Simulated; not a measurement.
Theory: DFT PBE, scalar-relativistic, plane waves, PAW. All cells share a 420 eV cutoff and Γ-centred k meshes spaced at most about 0.3 Å⁻¹ (about 0.25 or finer for metals, 2π included). No spin polarisation.

Temperature and zero-point effects are left out.

**Question.** Which of these relaxed structures of SiNi₃ is the lowest in energy?
A.

```
CELL_PARAMETERS angstrom
2.37105 1.36893 3.63038
-2.37105 1.36893 3.63038
0.00000 -2.73786 3.63038
ATOMIC_POSITIONS crystal
Si 0.00000 0.00000 0.00000
Ni 0.00000 0.00000 0.50000
Ni 0.50000 0.00000 0.00000
Ni 0.00000 0.50000 0.00000
```

B.

```
CELL_PARAMETERS angstrom
3.50631 0.00000 0.00000
0.00000 3.50631 0.00000
0.00000 0.00000 3.50631
ATOMIC_POSITIONS crystal
Si 0.00000 0.00000 0.00000
Ni 0.00000 0.50000 0.50000
Ni 0.50000 0.00000 0.50000
Ni 0.50000 0.50000 0.00000
```

C.

```
CELL_PARAMETERS angstrom
-2.33494 2.33494 2.33494
2.33494 -2.33494 2.33494
2.33494 2.33494 -2.33494
ATOMIC_POSITIONS crystal
Si 0.00000 0.00000 0.00000
Ni 0.00000 0.50000 0.50000
Ni 0.50000 0.00000 0.50000
Ni 0.50000 0.50000 0.00000
```

D.

```
CELL_PARAMETERS angstrom
0.00000 2.79072 2.79072
2.79072 0.00000 2.79072
2.79072 2.79072 0.00000
ATOMIC_POSITIONS crystal
Si 0.00000 0.00000 0.00000
Ni 0.50000 0.50000 0.50000
Ni 0.25000 0.25000 0.25000
Ni 0.75000 0.75000 0.75000
```

E.

```
CELL_PARAMETERS angstrom
3.90856 0.00000 0.00000
-1.95428 3.38491 0.00000
0.00000 0.00000 4.20145
ATOMIC_POSITIONS crystal
Si 0.00000 0.00000 0.00000
Ni 0.66667 0.33333 0.00000
Ni 0.00000 0.00000 0.50000
Ni 0.33333 0.66667 0.50000
```

**Answer.** B. The next of these, D, lies 87 meV/atom higher. Forms: B Cu3Au (L1_2) type, Pm-3m; D BiF3 (D0_3) type, Fm-3m; C Im-3m; E P-6m2; A R-3m. Counting Ni atoms around Si (those within 1.25 times the shortest such distance or 1.15 times the sum of covalent radii; a plus sign parts nearer from farther groups): B has Si 12; D has Si 8+6; C has Si 6; E has Si 5; A has Si 6. Origin: A, C, D and E, invented; B, reached from a cell as deposited in COD, among other starts. Shaken at random and relaxed again, B came back.

A magnetic state wasn't ruled out in cells without spin, among them Pm-3m, Fm-3m. Cells without such a test can be saddle points. Some candidate types were left out of the draw beforehand, so a known form may be missing.
